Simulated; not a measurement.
Density of states of K$_{2}$Se (Fm-3m, a = 7.745 Å, b = 7.745 Å, c = 7.745 Å, α = 90.00°, β = 90.00°, γ = 90.00°), in states per eV and primitive cell, averaged over bins of 0.3 eV. Level of theory: DFT PBE, scalar-relativistic, plane waves, PAW.

Cutoff 420 eV; k points 6×6×6 on the computed 3-atom cell (Γ-centred); Gaussian smearing, width 0.02 eV; no spin polarisation.

The cell is relaxed at this level. The states (both spins) are summed by tetrahedra on a 9×9×9 mesh at the self-consistent density. Energies are bin centres; the table starts no lower than −8 eV and ends at 6 eV, or lower where the solved bands end.

The gap is 2.09 eV at this level, with the zero inside it.

```tsv
E − E_F (eV)	total	Se 4p	K 4s	Se 4s	K 3p
-1.70	4.95	3.85	0.96	0.03	0.03
-1.40	3.46	2.92	0.43	0.01	0.03
-1.10	11.59	11.00	0.18	0.00	0.09
-0.80	0.00	0.00	0.00	0.00	0.00
-0.50	0.00	0.00	0.00	0.00	0.00
-0.20	0.00	0.00	0.00	0.00	0.00
0.10	0.00	0.00	0.00	0.00	0.00
0.40	0.00	0.00	0.00	0.00	0.00
0.70	0.00	0.00	0.00	0.00	0.00
1.00	0.00	0.00	0.00	0.00	0.00
1.30	0.07	0.00	0.05	0.01	0.00
1.60	0.15	0.02	0.11	0.02	0.00
1.90	0.24	0.03	0.17	0.03	0.00
2.20	0.37	0.06	0.25	0.04	0.00
2.50	2.20	0.16	0.64	0.07	0.01
2.80	2.80	0.26	1.04	0.07	0.01
3.10	0.78	0.09	0.39	0.02	0.00
3.40	0.04	0.01	0.02	0.00	0.00
3.70	1.25	0.04	0.60	0.05	0.01
```

The columns after the total are the main Löwdin projections on the occupied valence shells of the potentials; 1 other is left out. The rest of the total lies in those, in shells that are empty in the free atom, which aren't projected, and between the atoms.

Cost: 3 timed runs behind this took 4.4 to 17 s of wall time each, on one thread (processor not recorded). Of these: PBE single point, 17 s. The program was a development build.
